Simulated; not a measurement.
Crystal: ZrPbO3.

```
Pb Zr O
1.0
     4.20893    0.00000    0.00000
     0.00000    4.20893    0.00000
     0.00000    0.00000    4.20893
Pb Zr O
1 1 3
Direct
  0.50000 0.50000 0.50000
  0.00000 0.00000 0.00000
  0.00000 0.50000 0.00000
  0.00000 0.00000 0.50000
  0.50000 0.00000 0.00000
```

The cell is a database's computed one.

Base run:

- Program: an electronic-structure code
- Functional: r2SCAN
- Potentials or basis: all-electron LAPW, scalar-relativistic
- Cutoff: 317 eV (chosen from the basis error)
- Basis error allowed: 0.002 eV/atom
- k mesh: 6 × 6 × 6
- Occupations: fermi-dirac, width 0.05 eV
- Spin: no spin polarisation

Its results: band gap on the k mesh 2.73 eV, indirect (least direct gap 2.86 eV); pressure -5.6 GPa.

Task: The run is repeated on the same cell with these changes: functional from r2SCAN to LDA. What comes out?

Result: Band gap on the k mesh 2.17 eV, indirect (least direct gap 2.32 eV); pressure -11.2 GPa.

r2SCAN gives the wider gap, since meta-GGAs in the generalised Kohn-Sham scheme recover part of the derivative discontinuity.

Caveats: spin-orbit coupling is left out, which as a rule narrows the gap of such compounds by several tenths of an eV.

Wall times with 5 atoms in the input: LDA band structure, 8.5 s; r2SCAN band structure, 11 s. They ran on 4 threads of Intel Xeon Platinum 8488C (Sapphire Rapids). Each time covers all that its run computed. The hosts were shared, so the times are rough. The program was a development build.
